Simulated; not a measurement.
LaAlGe

The computed numbers are results of PBE with spin–orbit coupling (two-component spinors) in a plane-wave PAW code at 420 eV, 10×10×10 k-mesh, Gaussian smearing of 0.05 eV; PAW files: the program's generated set soft_2.

```
La Al Ge
1.0
    -2.18624    2.18624    7.42980
     2.18624   -2.18624    7.42980
     2.18624    2.18624   -7.42980
La Al Ge
2 2 2
Direct
  0.74940 0.74940 0.00000
  0.49940 0.99940 0.50000
  0.33286 0.33286 0.00000
  0.08286 0.58286 0.50000
  0.16604 0.16604 0.00000
  0.91604 0.41604 0.50000
```

The chain of runs began from a cell as deposited in COD, expanded in volume.

The cell is relaxed to zero pressure at this level.

The cell has space group I4_1md (read at 0.01 Å). In it the stress is 0.00, 0.00, -0.07, 0.00, 0.00, 0.00 GPa, so the shape isn't fully relaxed, and the largest force component 0.001 eV/Å. Each change below starts from this cell, without further relaxation. Stress is in GPa, positive in compression, in the order xx, yy, zz, yz, xz, xy; energies are counted from the cell above and are free energies with the smearing's entropy, which match forces and stress in a metal.

What happens when atom 4 (Al) is moved by 0.12 Å along x?

The energy changes by 62.5 meV per cell, and the force on it along the shift is -1.051 eV/Å (−F/u = 8.76 eV/Å²). Stress: 0.36, 0.05, 0.07, 0.00, 0.42, 0.00.
```tsv
atom	Fx (eV/Å)	Fy	Fz
La1	-0.006	0.000	-0.008
La2	0.281	0.000	-0.014
Al3	0.020	0.000	0.003
Al4	-1.051	0.000	-0.103
Ge5	0.778	0.000	0.112
Ge6	-0.022	0.000	0.010
```
In a harmonic crystal the energy would rise by −½F·u = ½ × 8.76 × 0.12² eV = 63.1 meV, which matches.

What stress follows from an engineering strain of 3 % in xx, atoms carried along?

-3.01, -1.17, -1.13, 0.00, 0.00, 0.00 GPa; the energy changes by 41.6 meV per cell.
| atom | Fx (eV/Å) | Fy | Fz |
| --- | --- | --- | --- |
| La1 | 0.000 | 0.000 | 0.071 |
| La2 | 0.000 | 0.000 | 0.028 |
| Al3 | 0.000 | 0.000 | -0.050 |
| Al4 | 0.000 | 0.000 | 0.170 |
| Ge5 | 0.000 | 0.000 | -0.219 |
| Ge6 | 0.000 | 0.000 | 0.000 |
The change of the stress over the strain gives a clamped-atom stiffness of about 100 GPa for this component, a secant value that lies under the elastic constant in tension and over it in compression, by several per cent for each per cent of strain.
In a harmonic crystal the energy would rise by V(½Cε² − σ₀ε), with σ₀ the stress of the unstrained cell, = 40.0 meV, close to the run's value; the rest has the sign of the anharmonic part, which a secant stiffness overstates.

The response to the Al shift follows the Al–Ge network. Displacing Al4 along x stretches and compresses its bonds to Ge5, which lie in the xz plane, so Ge5 takes most of the reaction force (0.778 eV/Å). Ge6 sits along z from Al4, and its bond is merely tilted, hence only -0.022 eV/Å. The same geometry separates La2 from La1, whose nearest contacts to Al4 are perpendicular to the shift. This points to stiff, directional Al–Ge bonding with softer La–Al contacts, as expected for electropositive La in a covalent p-block framework.

The xx strain acts on the same zigzag chain. Stretching it pulls Al4 and Ge5 towards each other along z, with forces of 0.170 and -0.219 eV/Å, while the chain running along y responds much less. Letting the atoms follow these forces would flatten the chain and lower the stiffness below its clamped value. Because all periodic images of Al4 move together, the positive restoring force probes only one zone-centre displacement and doesn't establish dynamical stability.

Cost: 3 timed runs behind this (inputs of 6 atoms) took 59 s to 7.1 min of wall time each, on 4 threads of AMD EPYC 9R45 (Zen 5) or Intel Xeon Platinum 8259CL (Skylake/Cascade Lake). Launch command of the longest: `dft run input.yaml --threads 4 --pin off --max-ram 8192MiB --backend cpu --events-out ev --progress --plain --runs-dir out`. The hosts were shared, so the times are rough. The program was a development build.
